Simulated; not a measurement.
# MgZnO2 (R-3m): notebook

One crystal, MgZnO2, is run at these levels: LDA; tasks: single point, equation of state.

Everything below comes from runs of the program. Logs are shortened: lines on timing, memory, paths and dates and some standing lists are left out, and cuts for length are marked.

## Step 1: The crystal as given

It takes space group R-3m (No. 166, trigonal). The conventional cell has a = 3.044 Å, b = 3.044 Å, c = 14.839 Å, α = 90.00°, β = 90.00°, γ = 120.00°. Zn (site symmetry -3m) has 6 O at 2.17 Å as nearest neighbours. Mg (site symmetry -3m) is surrounded by 6 O at 2.12 Å. O (site symmetry 3m) has 3 Mg at 2.12 Å and 3 Zn at 2.17 Å as nearest neighbours.

The cell comes from a database or a generator and needn't be the stable form of this composition.

## Step 2: Single point, LDA, 9.33 Å³/atom (volume scaled by 0.94)

File input.yaml:

```yaml
crystal:
  lattice:
    - [1.4907478475, 0.860683671, 4.8454933812]
    - [-1.4907478475, 0.860683671, 4.8454933812]
    - [0.0, -1.7213673421, 4.8454933812]
  atoms:
    - { symbol: Zn, position: [0.5, 0.5, 0.5] }
    - { symbol: Mg, position: [0.0, 0.0, 0.0] }
    - { symbol: O, position: [0.747087, 0.747087, 0.747087] }
    - { symbol: O, position: [0.252913, 0.252913, 0.252913] }
hamiltonian:
  xc: lda
  pseudopotentials: { kind: paw }
kpoints:
  mp_grid: { grid: [10, 10, 10] }
scf:
  occupations: { method: fermi_dirac, width: 0.05 }
output:
  forces: true
  stress: true
  eigenvalues: true
```

Potentials or basis: built-in PAW.

Started as:

```console
> dft run input.yaml --threads 2 --pin off --max-ram 5632MiB --backend cpu --events-out ev --progress --plain --runs-dir out
```

What it wrote:

```text
Warning: RAYON_NUM_THREADS=2 ignored (pool sized by the plan → 2); use --threads N
basis.fft_grid_basis auto: the FFT boxes are laid along the combinations [[1, 0, -1], [0, 1, -1], [0, 0, 1]] of the cell's own vectors, 2.981, 2.981 and 5.142 Å long. The dense box has 20×20×36 points. Along the cell's own vectors, as sized, it would have 36×36×36, 3.24 times as many. Of the 12 symmetry operations that the crystal satisfies within crystal.symmetry.tolerance (time reversal apart; of a slab, those that keep its plane) the dense box along the cell's own vectors carries 12, and the one as laid loses 8 of those. basis.fft_grid_basis: typed keeps the cell's own vectors: state it where this run's energies or levels are differenced outside the engine with another run's, or held beside a run that keeps those vectors.
Engine: dft, x86_64-unknown-linux-gnu
Pseudopotentials: kind: paw
Pseudopotential: Zn, paw, valence charge 12, recommended cutoff 420 eV (normal), Zn.paw
Pseudopotential: Mg, paw, valence charge 10, recommended cutoff 420 eV (normal), Mg.paw
Pseudopotential: O, paw, valence charge 6, recommended cutoff 420 eV (normal), O.paw
Functional definition: SPW92
  exchange = slater_x
  correlation = pw_c
Crystal: 4 atoms, lattice volume = 37.302 Å³
Basis set: ecut = 420 eV, 707 PW (Γ), FFT grids on a1−a3, a2−a3, a3
Bands: 21, of which v1, the nominal top of the filled ones, is band 17 counted from 1 (16 counted from 0)
Symmetry: 12 space group operations
Space group: R-3m (ITA 166), of the structure as read, at distance tolerance 3.3e-5 Å
k-points: 116 of 1000
Non-local potential: Zn, projectors of the file, l = 0: 2, l = 1: 2, l = 2: 3, l = 3: 1
Non-local potential: Mg, projectors of the file, l = 0: 3, l = 1: 2, l = 2: 1
Non-local potential: O, projectors of the file, l = 0: 2, l = 1: 2, l = 2: 1
PAW form: soft (Blöchl's): semilocal exchange-correlation on the pseudo side does not see the compensation charge
PAW frozen core: Zn, regenerated for the run's functional, and the local potential with it (the file was generated under x = pbe(κ = 0.804, μ = 0.2195149727645171), c = pbe(β = 0.06672455060314922))
PAW frozen core: Mg, regenerated for the run's functional, and the local potential with it (the file was generated under x = pbe(κ = 0.804, μ = 0.2195149727645171), c = pbe(β = 0.06672455060314922))
PAW frozen core: O, regenerated for the run's functional, and the local potential with it (the file was generated under x = pbe(κ = 0.804, μ = 0.2195149727645171), c = pbe(β = 0.06672455060314922))
PAW one-centre angular grid: Zn, 590 points (default); XC on 64 Gauss nodes
PAW one-centre angular grid: Mg, 110 points (default); XC on 64 Gauss nodes
PAW one-centre angular grid: O, 110 points (default); XC on 64 Gauss nodes
Initial density: superposition of atomic densities (neutral atoms: chi_scale 0, normalization atom), corrected by the library's trained network
Initial wavefunctions: pseudopotential atomic-orbital guess
Functional: x = slater, c = lda
SCF iter   1: F=—  HF=-6261.856000 eV  |F-HF|=—  |Δ(HF+E_count)|=         —  Δρ=1.91e-2  dr2=1.11e-1  ethr=1.77e-3  ⟨swp⟩=5.7  Hψ=11758  notcnv=0
preconditioner: auto → none  [insulator: Δε(μ)=2.607 eV  Ē_g=14.472 eV  σ=0.050 eV  W_gap=1.00  n_scr=16 (ndim 8)  ℏωp=31.0 eV  f_vac=0.000  D(μ)=0.00/eV (n_scr^D=0)  ε∞_Penn≈5.6]
SCF iter   2: F=—  HF=-6261.822045 eV  |F-HF|=—  |Δ(HF+E_count)|=   3.40e-2  Δρ=4.41e-3  dr2=7.31e-3  ethr=3.27e-4  ⟨swp⟩=2.9  Hψ=5283  notcnv=0
SCF iter   3: F=—  HF=-6261.819789 eV  |F-HF|=—  |Δ(HF+E_count)|=   2.26e-3  Δρ=2.48e-3  dr2=1.02e-3  ethr=2.15e-5  ⟨swp⟩=2.0  Hψ=4107  notcnv=0
SCF iter   4: F=—  HF=-6261.819341 eV  |F-HF|=—  |Δ(HF+E_count)|=   4.49e-4  Δρ=6.58e-4  dr2=7.73e-5  ethr=3.00e-6  ⟨swp⟩=2.0  Hψ=3720  notcnv=0
SCF iter   5: F=—  HF=-6261.819305 eV  |F-HF|=—  |Δ(HF+E_count)|=   3.54e-5  Δρ=9.30e-5  dr2=1.48e-6  ethr=2.27e-7  ⟨swp⟩=2.0  Hψ=3675  notcnv=0
SCF iter   6: F=-6261.819305 eV  HF=-6261.819305 eV  |F-HF|=3.57e-8  |Δ(HF+E_count)|=   2.13e-7  Δρ=1.55e-5  dr2=7.18e-8  ethr=2.94e-10  ⟨swp⟩=6.1  Hψ=11761  notcnv=0
SCF 1 converged in 6 iterations: F = -6261.819305 eV  dr2 = 7.18e-8
SCF converged after 6 iterations
Free energy (F): -6261.819305 eV
Harris-Foulkes:  -6261.819305 eV  (|F-HF|=3.57e-8)
Internal energy: -6261.819305 eV  (E = F + TS)
E sigma→0 (E₀):  -6261.819305 eV
Fermi energy:    10.552235 eV
--- Per-component energies (eV) ---
  E_band       = -211.344785
  E_kinetic    = 561.795593
  E_local      = -3282.385452  (includes V_loc(G=0)·N_el)
  E_nonlocal   = 819.714615
  E_hartree    = 1239.816950
  E_xc         = -311.178862
  E_vxc        = -280.078315  (∫ρ·V_xc dr)
  E_paw        = -2327.777299  (= ΣΔE_a)
  E_vpaw       = -510.036688  (= ΣTr[D̂ρ^β])
  E_aug_tail   = 0.004625  (compensation charges beyond the density's cutoff)
  E_ewald      = -2963.710939
  E_core_change = 1.901464  (= ΣΔE_core)
  E_smearing   = -0.000000  (= −TS)
  E_closure    = 0.000000  (closes the sum)
  Σ components = -6261.819305   (vs F -6261.819305, Δ=0.00e0)
--- Forces (eV/Å), atoms counted from 1 ---
  atom   1  Zn     0.00000000     0.00000000    -0.00000000
  atom   2  Mg    -0.00000000     0.00000000    -0.00000000
  atom   3  O      0.00000000    -0.00000000     0.23507090
  atom   4  O      0.00000000     0.00000000    -0.23507090
  max |Σ_I F_I| component: 5.55e-17 eV/Å
--- Stress (GPa, compression-positive) ---
       -2.994853       0.000000       0.000000
        0.000000      -2.994853       0.000000
        0.000000       0.000000      -3.633460
  P = ⅓ Tr σ = -3.2077 GPa (-32.077 kbar)
--- Band table (eV; the first three rows and the last of 116) ---
  k-point 0: bands = ["-62.8019", "-30.2567", "-30.2099", "-30.2099", "-8.7591", "-7.2513", "2.6006", "4.0931", "4.0931", "4.7820", "4.7820", "5.3567", "8.3637", "8.3637", "8.3707", "8.7475", "8.7475", "11.8560", "15.6739", "20.5513", "23.3235"]
  k-point 1: bands = ["-62.8013", "-30.2553", "-30.2165", "-30.2114", "-8.6496", "-7.2248", "2.7586", "4.0626", "4.1292", "4.7344", "4.7582", "5.3454", "7.7068", "8.0118", "8.2948", "8.6921", "8.7414", "12.5300", "16.1934", "20.4163", "22.3157"]
  k-point 2: bands = ["-62.7997", "-30.2519", "-30.2336", "-30.2152", "-8.3461", "-7.1555", "3.1638", "4.0232", "4.1989", "4.5162", "4.7329", "5.2944", "6.7680", "7.1011", "8.0706", "8.5885", "8.6516", "13.7998", "17.3515", "19.9148", "20.9362"]
  k-point 115: bands = ["-62.8019", "-30.2569", "-30.2099", "-30.2099", "-8.0939", "-8.0676", "3.6808", "4.1292", "4.1292", "4.7879", "4.7879", "5.7337", "5.9814", "7.9619", "7.9619", "9.1035", "9.1035", "14.1246", "15.0698", "21.2990", "21.5111"]
```

It took 3.1 s on 2 threads of Intel Xeon at 2.70GHz, shared host; peak memory 0.39 GiB.

Results:

- Free energy: -6261.8193 eV
- Pressure: -3.2 GPa
- Largest force: 0.235 eV/Å
- Band gap on the k mesh: 2.75 eV, indirect (least direct gap 3.11 eV)

Caveat: the pressure holds a Pulay correction of +1.0 GPa for the finite cutoff; the PAW data sets come from PBE, with cores solved anew for the run's functional, which leaves a small shift of forces and pressure.

## Step 3: Single point, LDA, 9.52 Å³/atom (volume scaled by 0.96)

input.yaml, as its differences from that of step 2:

```diff
@@ -2,5 +2,5 @@
   lattice:
-    - [1.4907478475, 0.860683671, 4.8454933812]
-    - [-1.4907478475, 0.860683671, 4.8454933812]
-    - [0.0, -1.7213673421, 4.8454933812]
+    - [1.5012464177, 0.8667450233, 4.8796176983]
+    - [-1.5012464177, 0.8667450233, 4.8796176983]
+    - [0.0, -1.7334900467, 4.8796176983]
   atoms:
@@ -21 +21,5 @@
   eigenvalues: true
+  write_density: true
+  write_potential: true
+  elf: true
+  volumetric_format: npy
```

Potentials or basis: built-in PAW.

Started as:

```console
> dft run input.yaml --threads 2 --pin off --max-ram 5632MiB --backend cpu --events-out ev --progress --plain --runs-dir out
```

It took 4.5 s on 2 threads of Intel Xeon at 2.70GHz, shared host; peak memory 0.4 GiB.

It converged, with:

```yaml
Free_energy: -6261.7945 eV
Pressure: -6.7 GPa
Largest_force: 0.251 eV/Å
Band_gap_on_the_k_mesh: 2.61 eV, indirect (least direct gap 2.95 eV)
```

Caveat: the pressure holds a Pulay correction of +0.9 GPa for the finite cutoff; the PAW data sets come from PBE, with cores solved anew for the run's functional, which leaves a small shift of forces and pressure.

## Step 4: Single point, LDA, 9.72 Å³/atom (volume scaled by 0.98)

input.yaml, as its differences from that of step 3:

```diff
@@ -2,5 +2,5 @@
   lattice:
-    - [1.5012464177, 0.8667450233, 4.8796176983]
-    - [-1.5012464177, 0.8667450233, 4.8796176983]
-    - [0.0, -1.7334900467, 4.8796176983]
+    - [1.5116001684, 0.8727227641, 4.9132712976]
+    - [-1.5116001684, 0.8727227641, 4.9132712976]
+    - [0.0, -1.7454455283, 4.9132712976]
   atoms:
@@ -21,5 +21 @@
   eigenvalues: true
-  write_density: true
-  write_potential: true
-  elf: true
-  volumetric_format: npy
```

Started as:

```console
> dft run input.yaml --threads 2 --pin off --max-ram 5632MiB --backend cpu --events-out ev --progress --plain --runs-dir out
```

It took 3.7 s on 2 threads of Intel Xeon at 2.70GHz, shared host; peak memory 0.4 GiB.

Results (log left out):

* Free energy: -6261.7534 eV
* Pressure: -9.9 GPa
* Largest force: 0.265 eV/Å
* Band gap on the k mesh: 2.47 eV, indirect (least direct gap 2.81 eV)

Caveat: the pressure holds a Pulay correction of +0.9 GPa for the finite cutoff; the PAW data sets come from PBE, with cores solved anew for the run's functional, which leaves a small shift of forces and pressure.

## Step 5: Single point, LDA, 9.92 Å³/atom

input.yaml, as its differences from that of step 4:

```diff
@@ -2,5 +2,5 @@
   lattice:
-    - [1.5116001684, 0.8727227641, 4.9132712976]
-    - [-1.5116001684, 0.8727227641, 4.9132712976]
-    - [0.0, -1.7454455283, 4.9132712976]
+    - [1.5218139929, 0.8786197184, 4.9464700837]
+    - [-1.5218139929, 0.8786197184, 4.9464700837]
+    - [0.0, -1.7572394369, 4.9464700837]
   atoms:
@@ -21 +21,5 @@
   eigenvalues: true
+  write_density: true
+  write_potential: true
+  elf: true
+  volumetric_format: npy
```

Started as:

```console
> dft run input.yaml --threads 2 --pin off --max-ram 5632MiB --backend cpu --events-out ev --progress --plain --runs-dir out
```

It took 3.3 s on 2 threads of Intel Xeon at 2.70GHz, shared host; peak memory 0.4 GiB.

The run converged. Its results:

```
Free energy            : -6261.6974 eV
Pressure               : -12.7 GPa
Largest force          : 0.277 eV/Å
Band gap on the k mesh : 2.34 eV, indirect (least direct gap 2.66 eV)
```

Caveat: the pressure holds a Pulay correction of +0.9 GPa for the finite cutoff; the PAW data sets come from PBE, with cores solved anew for the run's functional, which leaves a small shift of forces and pressure.

## Step 6: Single point, LDA, 10.12 Å³/atom (volume scaled by 1.02)

input.yaml, as its differences from that of step 5:

```diff
@@ -2,5 +2,5 @@
   lattice:
-    - [1.5218139929, 0.8786197184, 4.9464700837]
-    - [-1.5218139929, 0.8786197184, 4.9464700837]
-    - [0.0, -1.7572394369, 4.9464700837]
+    - [1.531892525, 0.8844385616, 4.9792291184]
+    - [-1.531892525, 0.8844385616, 4.9792291184]
+    - [0.0, -1.7688771233, 4.9792291184]
   atoms:
```

Potentials or basis: built-in PAW.

Started as:

```console
> dft run input.yaml --threads 2 --pin off --max-ram 5632MiB --backend cpu --events-out ev --progress --plain --runs-dir out
```

Run time: 3.4 s. Hardware: 2 threads of Intel Xeon at 2.70GHz, shared host; peak memory 0.41 GiB.

Results (log left out):

| Item | Value |
| --- | --- |
| Free energy | -6261.6283 eV |
| Pressure | -15.2 GPa |
| Largest force | 0.286 eV/Å |
| Band gap on the k mesh | 2.21 eV, indirect (least direct gap 2.53 eV) |

Caveat: the pressure holds a Pulay correction of +0.9 GPa for the finite cutoff; the PAW data sets come from PBE, with cores solved anew for the run's functional, which leaves a small shift of forces and pressure.

## Step 7: Single point, LDA, 10.32 Å³/atom (volume scaled by 1.04)

input.yaml, as its differences from that of step 6:

```diff
@@ -2,5 +2,5 @@
   lattice:
-    - [1.531892525, 0.8844385616, 4.9792291184]
-    - [-1.531892525, 0.8844385616, 4.9792291184]
-    - [0.0, -1.7688771233, 4.9792291184]
+    - [1.5418401578, 0.8901818301, 5.011562681]
+    - [-1.5418401578, 0.8901818301, 5.011562681]
+    - [0.0, -1.7803636603, 5.011562681]
   atoms:
@@ -21,5 +21 @@
   eigenvalues: true
-  write_density: true
-  write_potential: true
-  elf: true
-  volumetric_format: npy
```

Started as:

```console
> dft run input.yaml --threads 2 --pin off --max-ram 5632MiB --backend cpu --events-out ev --progress --plain --runs-dir out
```

Wall time 2.8 s (2 threads of Intel Xeon at 2.70GHz, shared host); peak memory 0.4 GiB.

It converged, with:

- Free energy: -6261.5477 eV
- Pressure: -17.4 GPa
- Largest force: 0.293 eV/Å
- Band gap on the k mesh: 2.09 eV, indirect (least direct gap 2.40 eV)

Caveat: the pressure holds a Pulay correction of +0.9 GPa for the finite cutoff; the PAW data sets come from PBE, with cores solved anew for the run's functional, which leaves a small shift of forces and pressure.

## Step 8: Single point, LDA, 10.52 Å³/atom (volume scaled by 1.06)

input.yaml, as its differences from that of step 7:

```diff
@@ -2,5 +2,5 @@
   lattice:
-    - [1.5418401578, 0.8901818301, 5.011562681]
-    - [-1.5418401578, 0.8901818301, 5.011562681]
-    - [0.0, -1.7803636603, 5.011562681]
+    - [1.5516610605, 0.8958519309, 5.0434843231]
+    - [-1.5516610605, 0.8958519309, 5.0434843231]
+    - [0.0, -1.7917038619, 5.0434843231]
   atoms:
```

Started as:

```console
> dft run input.yaml --threads 2 --pin off --max-ram 5632MiB --backend cpu --events-out ev --progress --plain --runs-dir out
```

It took 3.3 s on 2 threads of Intel Xeon at 2.70GHz, shared host; peak memory 0.4 GiB.

The run converged. Its results:

- Free energy: -6261.4566 eV
- Pressure: -19.3 GPa
- Largest force: 0.299 eV/Å
- Band gap on the k mesh: 1.98 eV, indirect (least direct gap 2.27 eV)

Caveat: the pressure holds a Pulay correction of +0.8 GPa for the finite cutoff; the PAW data sets come from PBE, with cores solved anew for the run's functional, which leaves a small shift of forces and pressure.

## Step 9: Equation of state, LDA

Potentials or basis: built-in PAW.

This step only gathers the single runs of the series.

Results:

- Equilibrium volume: 9.16 Å³/atom (rough: see the caveat)
- Bulk modulus at fixed shape and positions: 189 GPa (rough)

Energy against volume, from the lowest point:
```csv
volume (Å³/atom),energy (meV/atom)
9.326,0.00
9.524,6.20
9.722,16.48
9.921,30.48
10.119,47.75
10.318,67.90
10.516,90.68
```

Caveat: the minimum lies near or beyond the end of the volumes run; the cell was scaled at fixed shape and fractional positions, which overstates the stiffness of a crystal with free parameters, most of all of layers and chains.
